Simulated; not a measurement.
**Gd interstitial in GdBi2BrO4**

Level of theory: PBE+U (Gd 3 eV), collinear spin, scalar-relativistic; plane waves to 420 eV (PAW set soft_2), k-mesh 3×3×2 shifted by half a step.

The relaxed host crystal (Kohn–Sham gap 1.24 eV):

```yaml
crystal:
  lattice:
    - [3.94116, 0.00000, 0.00000]
    - [0.00000, 3.94116, 0.00000]
    - [0.00000, 0.00000, 9.39588]
  atoms:
    - { symbol: Gd, position: [0.00000, 0.00000, 0.00000] }
    - { symbol: Bi, position: [0.50000, 0.50000, 0.73136] }
    - { symbol: Bi, position: [0.50000, 0.50000, 0.26864] }
    - { symbol: Br, position: [0.00000, 0.00000, 0.50000] }
    - { symbol: O, position: [0.50000, 0.00000, 0.84900] }
    - { symbol: O, position: [0.00000, 0.50000, 0.84900] }
    - { symbol: O, position: [0.50000, 0.00000, 0.15100] }
    - { symbol: O, position: [0.00000, 0.50000, 0.15100] }
```

Supercell of 16 atoms, rows of the matrix [[1,1,0],[1,-1,0],[0,0,-1]] times the cell vectors; Gd interstitial at (0.312, 0.500, 0.500) in fractions of the cell above. Atoms are relaxed at the host's cell, from a start shaken by 0.05 Å near the defect.

Nearest atoms to the added Gd: relaxed Br 2.72 Å, Br 2.72 Å, Bi 2.95 Å, Bi 2.96 Å.

```
charge  moment of the cell (μB)  gap of the cell on the mesh (eV)                                carriers
     0                    21.33                              0.00  in a band of the host or near its edge
```

On this mesh the host's own supercell has a gap of 1.41 eV.

At charge 0 a carrier lies in a band of the host or at its edge (levels aligned by the semicore states), so it isn't shown to be bound to the defect (semilocal functionals spread carriers too far and can miss a bound one), and no level is taken from that state. At charge 0 the unpaired electrons sit on atoms with moments (μB): 3 Gd of 6.86 to 7.07.

No formation energy is given, since the elements' reference energies were found without the U used here.

Relaxed cell at charge 0:

```
GdBi2BrO4 Gd_i charge 0
1.0
     3.9412    3.9412    0.0000
     3.9412   -3.9412    0.0000
     0.0000    0.0000   -9.3959
Gd Bi Br O
3 4 2 8
Direct
  0.5062 0.5125 0.9998
  0.0127 0.0061 0.9998
  0.3803 0.8798 0.5029
  0.5135 0.0134 0.2079
  0.0075 0.5071 0.2689
  0.5153 0.0151 0.7956
  0.0057 0.5056 0.7300
  0.9045 0.9915 0.5000
  0.4913 0.4040 0.5001
  0.7778 0.7400 0.1461
  0.2398 0.2776 0.1461
  0.2417 0.7415 0.1462
  0.7773 0.2775 0.1462
  0.2393 0.2794 0.8539
  0.7793 0.7390 0.8540
  0.7804 0.2802 0.8566
  0.2417 0.7417 0.8491
```

Caveats: bands were filled unevenly over the k points at some point of the run; open f or d shells may hold a state above the lowest; semilocal functionals make gaps too small, which shifts levels too; small supercell, so energies and levels can be off by tenths of an eV; one random start near the defect, so other minima are possible.

Timing: 4 of the runs behind this (inputs of 8 to 17 atoms) took 3.5 s to 2.5 min of wall time each, on 8 threads of Arm Neoverse V2. For example: PBE+U single point (16 atoms), 3.5 s; PBE+U cell relaxation (8 atoms), 38 s; PBE+U relaxation (17 atoms), 2.5 min. Launch command: `dft run input.yaml --threads 8 --pin off --max-ram 14336MiB --backend cpu --events-out ev --progress --plain --runs-dir out`. Each time covers all that its run computed. The machines were shared with other jobs. The program was a development build.
